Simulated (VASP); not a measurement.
# SiC (Moissanite 3C) (F-43m) in VASP: settings compared, part 2 of 2

VASP 6.6.1. The steps go on from the part before.

## 6. Relaxation of cell and atoms, PBE

This run uses another cell than the first one, of 10.46 Å³/atom, 1.011 times its volume.

The input, INCAR:

```
SYSTEM = SiC
  PREC = Accurate
  ENCUT = 300
  EDIFF = 1E-7
  ISMEAR = 0
  SIGMA = 0.03
  LREAL = .FALSE.
  LASPH = .TRUE.
  NELM = 80
  ALGO = Normal
  ISIF = 3
  LWAVE = .FALSE.
  LCHARG = .FALSE.
  GGA = PE
  IBRION = 2
  NSW = 90
  EDIFFG = -0.005
```

The input, KPOINTS:

```
Automatic mesh
0
G
  5 5 5
  0 0 0
```

The input, POSCAR:

```
SiC                                     
1.0
   -0.0000000000      2.1871583564      2.1871583564
    2.1871583564     -0.0000000000      2.1871583564
    2.1871583564      2.1871583564      0.0000000000
  Si              C             
     1     1
Direct
     0.0000000000000000    0.0000000000000000    0.0000000000000000
     0.2500000000000000    0.2500000000000000    0.2500000000000000
```

Potentials or basis: VASP PAW PBE potentials, release 64 (Si, C_s).

Started as:

```
$ cat potpaw_PBE.64/Si/POTCAR potpaw_PBE.64/C_s/POTCAR > POTCAR
$ mpirun -np 1 vasp_std > vasp.out
```

OUTCAR:

```text
SYSTEM = SiC
   PREC = Accurate
   ENCUT = 300
   EDIFF = 1E-7
   ISMEAR = 0
   LREAL = .FALSE.
   LASPH = .TRUE.
   NELM = 80
   ISIF = 3
   GGA = PE
   IBRION = 2
   NSW = 90
   EDIFFG = -0.005

 ion  position               nearest neighbor table
   1  0.000  0.000  0.000-   2 1.89   2 1.89   2 1.89   2 1.89
   2  0.250  0.250  0.250-   1 1.89   1 1.89   1 1.89   1 1.89

  LATTYP: Found a face centered cubic cell.
 ALAT       =     4.3743167128

  Lattice vectors:

 A1 = (   0.0000000000,   2.1871583564,   2.1871583564)
 A2 = (   2.1871583564,   0.0000000000,   2.1871583564)
 A3 = (   2.1871583564,   2.1871583564,   0.0000000000)

Analysis of symmetry for initial positions (statically):
=====================================================================
 Subroutine PRICEL returns:
 Original cell was already a primitive cell.

 Routine SETGRP: Setting up the symmetry group for a
 face centered cubic supercell.

 Subroutine GETGRP returns: Found 24 space group operations
 (whereof 24 operations were pure point group operations)
 out of a pool of 48 trial point group operations.

The static configuration has the point symmetry T_d .

Analysis of symmetry for dynamics (positions and initial velocities):
=====================================================================
 Subroutine PRICEL returns:
 Original cell was already a primitive cell.

 Routine SETGRP: Setting up the symmetry group for a
 face centered cubic supercell.

 Subroutine GETGRP returns: Found 24 space group operations
 (whereof 24 operations were pure point group operations)
 out of a pool of 48 trial point group operations.

The dynamic configuration has the point symmetry T_d .

 Subroutine INISYM returns: Found 24 space group operations
 (whereof 24 operations are pure point group operations),
 and found     1 'primitive' translations
[... 102 lines left out ...]
  Fermi-wavevector in a.u.,A,eV,Ry     =   1.188177  2.245330 19.208234  1.411765
  Thomas-Fermi vector in A             =   2.324313
   LORBIT       =      0    0 simple, 1 ext, 2 COOP (PROOUT), +10 PAW based schemes
   GGA     = PE    functional components
   LHFCALC =     F    Hartree Fock is set to
   AEXX    =    0.0000 exact exchange contribution
   IVDW    =     0    specifies the selected vdW correction
   LEPSILON=     F    determine dielectric tensor
   LRPA    =     F    only Hartree local field effects (RPA)
 conjugate gradient relaxation of ions
 non-spin polarized calculation
 Gauss-broadening in eV      SIGMA  =   0.03
  energy-cutoff  :      300.00
  volume of cell :       20.93
 maximum number of plane-waves:       259
 NGX is ok and might be reduce to    18
   NGX =  9   NGY =  9   NGZ =  9

 number of electron       8.0000000 magnetization

 Free energy of the ion-electron system (eV)
  ---------------------------------------------------
  ext. energy  EPLUGINS =         0.00000000
  ---------------------------------------------------
  free energy    TOTEN  =       -15.01329442 eV

  energy without entropy =      -15.01329442  energy(sigma->0) =      -15.01329442

 E-fermi :   8.5699     XC(G=0): -11.2945

 val. band max:        8.4065505639   @ k =   0.0000   0.0000   0.0000
 cond. band min:      10.2315712950   @ k =   0.4000   0.4000   0.0000
 fundamental gap:      1.8250207311
 Fermi energy:         8.5699334502

 k-point     1 :       0.0000    0.0000    0.0000
  band No.  band energies     occupation
      1      -6.9202      2.00000
      2       8.4066      2.00000
      3       8.4066      2.00000
      4       8.4066      2.00000
      5      14.5059      0.00000
      6      15.6278      0.00000
      7      15.6278      0.00000
      8      15.6278      0.00000
[... 89 lines left out ...]
 k-point    10 :      -0.4000    0.4000    0.2000
  band No.  band energies     occupation
      1      -2.4933      2.00000
      2       1.6738      2.00000
      3       3.5939      2.00000
      4       4.9637      2.00000
      5      13.3093      0.00000
      6      16.6011      0.00000
      7      17.1120      0.00000
      8      20.6523      0.00000

------------------------ aborting loop because EDIFF is reached ----------------------------------------

  FORCE on cell =-STRESS in cart. coord.  units (eV):
  Direction    XX          YY          ZZ          XY          YZ          ZX
  --------------------------------------------------------------------------------------
  -------------------------------------------------------------------------------------
  Total        0.0095878      0.0095878      0.0095878      0.0000000      0.0000000      0.0000000
  in kB        0.7341067      0.7341067      0.7341067      0.0000000      0.0000000      0.0000000
  external PRESSURE =       0.7341067 kB  Pullay stress =       0.0000000 kB

 VOLUME and BASIS-vectors are now :
 -----------------------------------------------------------------------------
  energy-cutoff  :      300.00
  volume of cell :       20.93
      direct lattice vectors                 reciprocal lattice vectors
     0.000000000  2.187158356  2.187158356    -0.228607132  0.228607132  0.228607132
     2.187158356  0.000000000  2.187158356     0.228607132 -0.228607132  0.228607132
     2.187158356  2.187158356  0.000000000     0.228607132  0.228607132 -0.228607132

 POSITION                                       TOTAL-FORCE (eV/Angst)
 -----------------------------------------------------------------------------------
      0.00000      0.00000      0.00000         0.000000      0.000000      0.000000
      1.09358      1.09358      1.09358        -0.000000     -0.000000     -0.000000
 -----------------------------------------------------------------------------------
    total drift:                               -0.000000     -0.000000      0.000000

  FREE ENERGIE OF THE ION-ELECTRON SYSTEM (eV)
  ---------------------------------------------------
  free  energy   TOTEN  =       -15.0132944187 eV

  energy  without entropy=      -15.0132944187  energy(sigma->0) =      -15.01329442

 reached required accuracy - stopping structural energy minimisation
```

OSZICAR:

```text
N       E                     dE             d eps       ncg     rms          rms(c)
DAV:   1     0.808897620659E+01    0.80890E+01   -0.31092E+03   160   0.564E+02
DAV:   2    -0.166237420222E+02   -0.24713E+02   -0.23560E+02   224   0.159E+02
DAV:   3    -0.168669130715E+02   -0.24317E+00   -0.24317E+00   176   0.150E+01
DAV:   4    -0.168689765741E+02   -0.20635E-02   -0.20635E-02   248   0.155E+00
DAV:   5    -0.168689777550E+02   -0.11810E-05   -0.11810E-05   176   0.243E-02    0.107E+01
DAV:   6    -0.150803698915E+02    0.17886E+01   -0.75971E+00   248   0.242E+01    0.850E+00
DAV:   7    -0.150219125943E+02    0.58457E-01   -0.29481E-01   248   0.434E+00    0.540E+00
DAV:   8    -0.150130717754E+02    0.88408E-02   -0.20652E-02   184   0.157E+00    0.206E-01
DAV:   9    -0.150131451995E+02   -0.73424E-04   -0.61902E-04   224   0.207E-01    0.108E-01
DAV:  10    -0.150132943334E+02   -0.14913E-03   -0.22955E-04   224   0.127E-01    0.228E-02
DAV:  11    -0.150132937958E+02    0.53763E-06   -0.22063E-05   232   0.464E-02    0.601E-03
DAV:  12    -0.150132943606E+02   -0.56477E-06   -0.12099E-06   184   0.100E-02    0.224E-03
DAV:  13    -0.150132944187E+02   -0.58118E-07   -0.30782E-08   136   0.214E-03
   1 F= -.15013294E+02 E0= -.15013294E+02  d E =-.150133E+02
```

CONTCAR:

```text
SiC
   1.00000000000000
     0.0000000000000000    2.1871583563999999    2.1871583563999999
     2.1871583563999999    0.0000000000000000    2.1871583563999999
     2.1871583563999999    2.1871583563999999    0.0000000000000000
  Si              C
     1     1
Direct
     0.0000000000000000    0.0000000000000000    0.0000000000000000
     0.2500000000000000    0.2500000000000000    0.2500000000000000

  0.00000000E+00  0.00000000E+00  0.00000000E+00
  0.00000000E+00  0.00000000E+00  0.00000000E+00
```

Run time: 1.3 s. Hardware: 1 thread of Intel Xeon 6975P-C (Granite Rapids), shared host; peak memory 0.11 GiB.

The run converged, but some of its settings lie outside the range that counts as converged, so its numbers aren't taken as properties of the crystal.

Results:

```yaml
Free_energy: -15.0133 eV
Band_gap_on_the_k_mesh: 1.83 eV, indirect (least direct gap 4.79 eV)
```

Caveat: the k mesh is coarse (spacing up to 0.50 Å⁻¹), so the values aren't converged; the cutoff is under 1.25 times the usual one of these potentials, so pressure, stress and relaxed cells hold a basis-set (Pulay) error; the relaxation stopped at its first step, so nothing moved; an odd mesh through Γ misses points on the zone boundary, where band edges often lie.
